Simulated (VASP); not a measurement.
# Excitons by G0W0 and the Bethe-Salpeter equation: no screened interaction on file

Each of these inputs has this fault, where another one for the same material works.

| Material | What happens |
|---|---|
| AlP, F-43m (no. 216) | stops |
| Na₂S, Fm-3m (no. 225) | stops |
| BeTe, F-43m (no. 216) | stops |
| GaN, F-43m (no. 216) | stops |
| KBr, Fm-3m (no. 225) | stops |
| HfO₂, Fm-3m (no. 225) | stops |
| MgO, Fm-3m (no. 225) | stops |
| C, Fd-3m (no. 227) | stops |

VASP's message: «Could not read all WFULLXXXX.tmp/WXXXX.tmp. Make sure that these files are present or rerun the GW calculation».

The input for AlP that works:

INCAR.step1:
```
PREC = Accurate
ENCUT = 260
ISMEAR = 0
SIGMA = 0.02
EDIFF = 1E-8
LASPH = True
KPAR = 4
LWAVE = True
LCHARG = False
```

INCAR.step2:
```
PREC = Accurate
ENCUT = 260
ISMEAR = 0
SIGMA = 0.02
EDIFF = 1E-7
LASPH = True
KPAR = 4
LWAVE = True
LCHARG = False
ALGO = Exact
NELM = 1
LOPTICS = True
ISTART = 1
NBANDS = 64
NEDOS = 2000
```

INCAR.step3:
```
PREC = Accurate
ENCUT = 260
ISMEAR = 0
SIGMA = 0.02
LASPH = True
KPAR = 4
LWAVE = True
LCHARG = False
ALGO = EVGW0
NELMGW = 1
ISTART = 1
NBANDS = 64
ENCUTGW = 120
NOMEGA = 96
OMEGAMAX = 30
NBANDSGW = 20
PRECFOCK = Fast
```

INCAR.step4:
```
PREC = Accurate
ENCUT = 260
ISMEAR = 0
SIGMA = 0.02
LASPH = True
KPAR = 4
LWAVE = False
LCHARG = False
ALGO = BSE
NBANDS = 64
NBANDSO = 3
NBANDSV = 4
IBSE = 2
NBSEEIG = 4
ENCUTGW = 120
PRECFOCK = Normal
ANTIRES = 0
OMEGAMAX = 25
CSHIFT = 0.15
NOMEGA = 1000
ISTART = 1
```

KPOINTS:
```
Automatic mesh
0
Gamma
  4 4 4
  0 0 0
```

POSCAR:
```
AlP
1.0
    0.0000000000      2.7255000000      2.7255000000
    2.7255000000      0.0000000000      2.7255000000
    2.7255000000      2.7255000000      0.0000000000
P Al
1 1
Direct
    0.7500000000      0.7500000000      0.7500000000
    0.0000000000      0.0000000000      0.0000000000
```

Commands (each step's output is kept before the next begins):
```
cat potpaw_PBE.64/P_GW/POTCAR potpaw_PBE.64/Al_GW/POTCAR > POTCAR
cp INCAR.step1 INCAR
mpirun -np 4 vasp_std > vasp.out
cp INCAR.step2 INCAR
mpirun -np 4 vasp_std > vasp.out
cp INCAR.step3 INCAR
mpirun -np 4 vasp_std > vasp.out
cp INCAR.step4 INCAR
mpirun -np 4 vasp_std > vasp.out
```

Changes against the working input:
```
(step 3)
- ALGO = EVGW0
- NELMGW = 1
+ ALGO = None
```
